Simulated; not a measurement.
# Ba (Fm-3m): further runs

One crystal, Ba, is run at these levels: RPBE+D4; tasks: single point, equation of state.

Program: an electronic-structure code. These are calculated values, not measurements. Logs are shortened: lines on timing, memory, paths and dates and some standing lists are left out, and cuts for length are marked.

## 1. The structure

It takes space group Fm-3m (No. 225, cubic). The conventional cell has a = 6.465 Å, b = 6.465 Å, c = 6.465 Å, α = 90.00°, β = 90.00°, γ = 90.00°.

This isn't the form of Ba at room conditions, which is bcc.

## 2. Single point, RPBE+D4, 63.51 Å³/atom (volume scaled by 0.94)

input.yaml

```yaml
crystal:
  lattice:
    - [0.0, 3.1666737309, 3.1666737309]
    - [3.1666737309, 0.0, 3.1666737309]
    - [3.1666737309, 3.1666737309, 0.0]
  atoms:
    - { symbol: Ba, position: [0.0, 0.0, 0.0] }
kpoints:
  mp_grid: { grid: [7, 7, 7] }
scf:
  occupations: { method: gaussian, width: 0.1 }
hamiltonian:
  xc: rpbe
  dispersion: d4
  pseudopotentials: { kind: all_electron, lapw: { basis_error: 0.001 } }
output:
  forces: true
  stress: true
  eigenvalues: true
```

Potentials or basis: all-electron LAPW, scalar-relativistic.

Command:

```bash
$ dft run input.yaml --threads 1 --pin off --max-ram 3072MiB --backend cpu --events-out ev --progress --plain --runs-dir out
```

The log of the run:

```text
Warning: RAYON_NUM_THREADS=1 ignored (pool sized by the plan → 1); use --threads N
LAPW: plane waves up to 4.237 Å⁻¹, error target 1.0e-3 eV per atom; small_component_spin mean_spin; Ba in spheres of 2.239 Å, 20 of its electrons in bands, Dirac shells [] (how accurate: hamiltonian.pseudopotentials.lapw.basis_error, Limitations)
Engine: dft, aarch64-unknown-linux-gnu
Pseudopotentials: kind: all_electron
Pseudopotential: Ba, LAPW, valence charge 20, lapw/all_electron/scalar/gaussian/Ba, Koelling and Harmon's equation, gaussian nucleus
Functional definition: RPBE
  parameter kappa = 0.804
  parameter beta = 0.06672455060314922
  exchange = rpbe_x(kappa = kappa, mu = beta*pi^2/3)
  correlation = pbe_c(beta = beta)
Crystal: 1 atoms, lattice volume = 63.510 Å³
Basis set: ecut = 68.40282257481834 eV, 65 PW (Γ), exchange–correlation at level 2
Bands: 14, of which v1, the nominal top of the filled ones, is band 10 counted from 1 (9 counted from 0)
Symmetry: 48 space group operations
Space group: Fm-3m (ITA 225), of the structure as read, at distance tolerance 4.0e-5 Å
k-points: 20 of 343
Non-local potential: Ba, projectors of the file, none
Initial density: superposition of atomic densities (chi_scale 0.1, normalization cell)
Initial wavefunctions: plane waves of lowest kinetic energy (no species holds an atomic orbital)
Functional: x = rpbe, c = pbe(β = 0.06672455060314922)
iter 1 solved again at ethr=3.03e-5 eV; its pass at ethr=1.00e-1 eV (dr2=6.05e-3 eV) is discarded
SCF iter   1: F=—  HF=-221382.102261 eV  |F-HF|=—  |Δ(HF+E_count)|=         —  Δρ=1.98e-3  dr2=6.12e-3  ethr=3.03e-5  ⟨swp⟩=5.8  Hψ=2173  notcnv=0
preconditioner: auto → Kerker (q_TF=auto, 2.250 Å⁻¹)  [metal: Δε(μ)=0.039 eV  Ē_g=2.737 eV  σ=0.100 eV  W_gap=0.22  n_scr=14 (ndim 8)  ℏωp=6.6 eV  f_vac=0.000  D(μ)=1.40/eV (n_scr^D=14)]
SCF iter   2: F=—  HF=-221382.105395 eV  |F-HF|=—  |Δ(HF+E_count)|=   3.13e-3  Δρ=1.68e-3  dr2=4.55e-3  ethr=3.03e-5  ⟨swp⟩=2.0  Hψ=925  notcnv=0
SCF iter   3: F=—  HF=-221382.107448 eV  |F-HF|=—  |Δ(HF+E_count)|=   2.05e-3  Δρ=8.54e-4  dr2=1.25e-3  ethr=2.27e-5  ⟨swp⟩=2.0  Hψ=925  notcnv=0
iter 4 solved again at ethr=2.91e-7 eV; its pass at ethr=6.26e-6 eV (dr2=5.81e-5 eV) is discarded
SCF iter   4: F=—  HF=-221382.107477 eV  |F-HF|=—  |Δ(HF+E_count)|=   2.91e-5  Δρ=1.80e-4  dr2=5.82e-5  ethr=2.91e-7  ⟨swp⟩=2.0  Hψ=1490  notcnv=0
SCF iter   5: F=—  HF=-221382.107419 eV  |F-HF|=—  |Δ(HF+E_count)|=   5.81e-5  Δρ=7.34e-5  dr2=8.02e-6  ethr=2.91e-7  ⟨swp⟩=2.0  Hψ=925  notcnv=0
SCF iter   6: F=—  HF=-221382.107420 eV  |F-HF|=—  |Δ(HF+E_count)|=   1.31e-6  Δρ=3.99e-5  dr2=2.35e-6  ethr=4.01e-8  ⟨swp⟩=2.0  Hψ=925  notcnv=0
SCF iter   7: F=—  HF=-221382.107421 eV  |F-HF|=—  |Δ(HF+E_count)|=   4.53e-7  Δρ=1.15e-5  dr2=2.19e-7  ethr=1.18e-8  ⟨swp⟩=2.0  Hψ=925  notcnv=0
SCF iter   8: F=-221382.107421 eV  HF=-221382.107421 eV  |F-HF|=9.72e-9  |Δ(HF+E_count)|=   7.92e-9  Δρ=3.31e-6  dr2=9.34e-9  ethr=1.10e-9  ⟨swp⟩=2.0  Hψ=925  notcnv=0
WARN: dispersion: an atom stands within reach of a switch of its C6 between two reference coordination numbers of its element: through that C6 alone, e_disp changes by 0.025 eV or more while the distances to its neighbours run over a stretch of 0.05 Å that contains this geometry (sites counted from 0 in the run's list of atoms or, in a supercell that it derives, in that cell's: here a list of 1) — site 0 (Ba): coordination number 8.080 (about 7.61 to 8.55 with every neighbour 0.05 Å farther or nearer), switch near 8.078 between the references 14.677 (weight 0.61) and 1.478 (weight 0.39), e_disp changing by some 0.06 eV. This is how the published method behaves, and the energy and the forces stay consistent. Where you compare this geometry's total energy with another's, compare their components.e_disp too, and, where the geometries are yours to choose, keep both on one side of the switch, which a site's coordination number tells: a relaxation that ends in reach of it can search the other side under relax.adjacent_minimum: search, except where no move that the cell, the constraints and the symmetry allow carries the atom there
SCF 1 converged in 8 iterations: F = -221382.107421 eV  dr2 = 9.34e-9
SCF converged after 8 iterations
Free energy (F): -221382.107421 eV
Harris-Foulkes:  -221382.107421 eV  (|F-HF|=9.72e-9)
Internal energy: -221382.100392 eV  (E = F + TS)
E sigma→0 (E₀):  -221382.103907 eV
Entropy (-TS):   -0.007028 eV (-7.028 meV/atom)
Fermi energy:    7.712695 eV
--- Per-component energies (eV) ---
  E_band       = -837.357337
  E_kinetic    = 235890.218466
  E_xc         = -5402.357286
  E_electrostatic = -451869.778642  (all electrons and nuclei)
  E_disp       = -0.182931  (pairwise vdW)
  E_smearing   = -0.007028  (= −TS)
  E_closure    = 0.000000  (closes the sum)
  E_atoms      = -221380.288445  (free atoms, spherical and without spin; not in F)
  Σ components = -221382.107421   (vs F -221382.107421, Δ=0.00e0)
  Basis errors (estimates in eV, not in F): energy 2.7e-4 per atom: plane waves 2.6e-4 (1.3e-4 summed), levels above the bands 0.0e0, relativity 1.2e-9, radial functions 1.5e-5, core shells 1.3e-7; eigenvalues (radial functions only) 1.3e-6; not estimated: angular momenta, meshes, grids; target (lapw.basis_error) 1.0e-3; muffin-tin radii Ba 2.239 Å
--- Forces (eV/Å), atoms counted from 1 ---
  atom   1  Ba    -0.00000000    -0.00000000    -0.00000000
  max |Σ_I F_I| component: 2.77e-32 eV/Å
--- Stress (GPa, compression-positive) ---
       69.720884      -0.000000       0.000000
       -0.000000      69.720884      -0.000000
        0.000000      -0.000000      69.720884
  P = ⅓ Tr σ = 69.7209 GPa (697.209 kbar)
--- Band table (eV; the first three rows and the last of 20) ---
  k-point 0: bands = ["-77.0841", "-77.0841", "-77.0841", "-77.0811", "-77.0811", "-21.1956", "-6.1718", "-6.1718", "-6.1718", "4.9810", "9.5360", "9.5360", "9.5360", "11.0791"]
  k-point 1: bands = ["-77.0841", "-77.0841", "-77.0841", "-77.0811", "-77.0811", "-21.1884", "-6.2596", "-6.1829", "-6.1829", "5.3257", "9.1222", "9.6701", "9.6701", "10.8697"]
  k-point 2: bands = ["-77.0841", "-77.0841", "-77.0841", "-77.0811", "-77.0811", "-21.1722", "-6.4484", "-6.2075", "-6.2075", "6.1436", "8.6268", "9.6414", "9.6414", "11.1086"]
  k-point 19: bands = ["-77.0841", "-77.0841", "-77.0841", "-77.0811", "-77.0811", "-21.1456", "-6.4775", "-6.4512", "-6.3133", "7.6870", "8.1185", "8.6584", "10.1207", "12.0579"]
```

Wall time 1.6 s (1 thread of Arm Neoverse V2, shared host); peak memory 0.2 GiB.

Results:

| Quantity | Value |
| --- | --- |
| Free energy | -221382.1074 eV |
| Pressure | 69.7 GPa |
| Band gap on the k mesh | none (metal or under the smearing width) |

Caveat: pairwise dispersion overbinds metals, which lowers pressure and volume.

## 3. Single point, RPBE+D4, 64.86 Å³/atom (volume scaled by 0.96)

Edit input.yaml of step 2 so:

```diff
@@ -2,5 +2,5 @@
   lattice:
-    - [0.0, 3.1666737309, 3.1666737309]
-    - [3.1666737309, 0.0, 3.1666737309]
-    - [3.1666737309, 3.1666737309, 0.0]
+    - [0.0, 3.1889749849, 3.1889749849]
+    - [3.1889749849, 0.0, 3.1889749849]
+    - [3.1889749849, 3.1889749849, 0.0]
   atoms:
```

Potentials or basis: all-electron LAPW, scalar-relativistic.

Command:

```bash
$ dft run input.yaml --threads 1 --pin off --max-ram 3072MiB --backend cpu --events-out ev --progress --plain --runs-dir out
```

It took 1.6 s on 1 thread of Arm Neoverse V2, shared host; peak memory 0.2 GiB.

The run converged. Its results:

| Property | Result |
| --- | --- |
| Free energy | -221382.1481 eV |
| Pressure | 0.2 GPa |
| Band gap on the k mesh | none (metal or under the smearing width) |

Caveat: pairwise dispersion overbinds metals, which lowers pressure and volume.

## 4. Single point, RPBE+D4, 66.21 Å³/atom (volume scaled by 0.98)

Edit input.yaml of step 3 so:

```diff
@@ -2,5 +2,5 @@
   lattice:
-    - [0.0, 3.1889749849, 3.1889749849]
-    - [3.1889749849, 0.0, 3.1889749849]
-    - [3.1889749849, 3.1889749849, 0.0]
+    - [0.0, 3.2109686108, 3.2109686108]
+    - [3.2109686108, 0.0, 3.2109686108]
+    - [3.2109686108, 3.2109686108, 0.0]
   atoms:
```

Command:

```bash
$ dft run input.yaml --threads 1 --pin off --max-ram 3072MiB --backend cpu --events-out ev --progress --plain --runs-dir out
```

Run time: 1.5 s. Hardware: 1 thread of Arm Neoverse V2, shared host; peak memory 0.2 GiB.

The run converged. Its results:

```yaml
Free_energy: -221382.1489 eV
Pressure: 0.0 GPa
Band_gap_on_the_k_mesh: none (metal or under the smearing width)
```

Caveat: pairwise dispersion overbinds metals, which lowers pressure and volume.

## 5. Single point, RPBE+D4, 67.56 Å³/atom

Edit input.yaml of step 4 so:

```diff
@@ -2,5 +2,5 @@
   lattice:
-    - [0.0, 3.2109686108, 3.2109686108]
-    - [3.2109686108, 0.0, 3.2109686108]
-    - [3.2109686108, 3.2109686108, 0.0]
+    - [0.0, 3.2326650028, 3.2326650028]
+    - [3.2326650028, 0.0, 3.2326650028]
+    - [3.2326650028, 3.2326650028, 0.0]
   atoms:
```

Command:

```bash
$ dft run input.yaml --threads 1 --pin off --max-ram 3072MiB --backend cpu --events-out ev --progress --plain --runs-dir out
```

It took 2 s on 1 thread of Arm Neoverse V2, shared host; peak memory 0.2 GiB.

It converged, with:

```
Free energy            : -221382.1481 eV
Pressure               : -0.2 GPa
Band gap on the k mesh : none (metal or under the smearing width)
```

Caveat: pairwise dispersion overbinds metals, which lowers pressure and volume.

## 6. Single point, RPBE+D4, 68.91 Å³/atom (volume scaled by 1.02)

Edit input.yaml of step 5 so:

```diff
@@ -2,5 +2,5 @@
   lattice:
-    - [0.0, 3.2326650028, 3.2326650028]
-    - [3.2326650028, 0.0, 3.2326650028]
-    - [3.2326650028, 3.2326650028, 0.0]
+    - [0.0, 3.2540740042, 3.2540740042]
+    - [3.2540740042, 0.0, 3.2540740042]
+    - [3.2540740042, 3.2540740042, 0.0]
   atoms:
```

Potentials or basis: all-electron LAPW, scalar-relativistic.

Command:

```bash
$ dft run input.yaml --threads 1 --pin off --max-ram 3072MiB --backend cpu --events-out ev --progress --plain --runs-dir out
```

It took 1.4 s on 1 thread of Arm Neoverse V2, shared host; peak memory 0.2 GiB.

It converged, with:

| Property | Result |
| --- | --- |
| Free energy | -221382.1461 eV |
| Pressure | -0.3 GPa |
| Band gap on the k mesh | none (metal or under the smearing width) |

Caveat: pairwise dispersion overbinds metals, which lowers pressure and volume.

## 7. Single point, RPBE+D4, 70.27 Å³/atom (volume scaled by 1.04)

Edit input.yaml of step 6 so:

```diff
@@ -2,5 +2,5 @@
   lattice:
-    - [0.0, 3.2540740042, 3.2540740042]
-    - [3.2540740042, 0.0, 3.2540740042]
-    - [3.2540740042, 3.2540740042, 0.0]
+    - [0.0, 3.275204947, 3.275204947]
+    - [3.275204947, 0.0, 3.275204947]
+    - [3.275204947, 3.275204947, 0.0]
   atoms:
```

Command:

```bash
$ dft run input.yaml --threads 1 --pin off --max-ram 3072MiB --backend cpu --events-out ev --progress --plain --runs-dir out
```

It took 1.4 s on 1 thread of Arm Neoverse V2, shared host; peak memory 0.2 GiB.

The run converged. Its results:

* Free energy: -221382.1427 eV
* Pressure: -0.5 GPa
* Band gap on the k mesh: none (metal or under the smearing width)

Caveat: pairwise dispersion overbinds metals, which lowers pressure and volume.

## 8. Single point, RPBE+D4, 71.62 Å³/atom (volume scaled by 1.06)

Edit input.yaml of step 7 so:

```diff
@@ -2,5 +2,5 @@
   lattice:
-    - [0.0, 3.275204947, 3.275204947]
-    - [3.275204947, 0.0, 3.275204947]
-    - [3.275204947, 3.275204947, 0.0]
+    - [0.0, 3.2960666875, 3.2960666875]
+    - [3.2960666875, 0.0, 3.2960666875]
+    - [3.2960666875, 3.2960666875, 0.0]
   atoms:
```

Command:

```bash
$ dft run input.yaml --threads 1 --pin off --max-ram 3072MiB --backend cpu --events-out ev --progress --plain --runs-dir out
```

Run time: 1.4 s. Hardware: 1 thread of Arm Neoverse V2, shared host; peak memory 0.2 GiB.

It converged, with:

| Quantity | Value |
| --- | --- |
| Free energy | -221382.1382 eV |
| Pressure | -0.6 GPa |
| Band gap on the k mesh | none (metal or under the smearing width) |

Caveat: pairwise dispersion overbinds metals, which lowers pressure and volume.

## 9. Equation of state, RPBE+D4, 67.56 Å³/atom

Potentials or basis: all-electron LAPW, scalar-relativistic.

No new run: the results of the series are fitted here.

Caveat: the fit is doubtful: noisy points or a state that changes with volume.
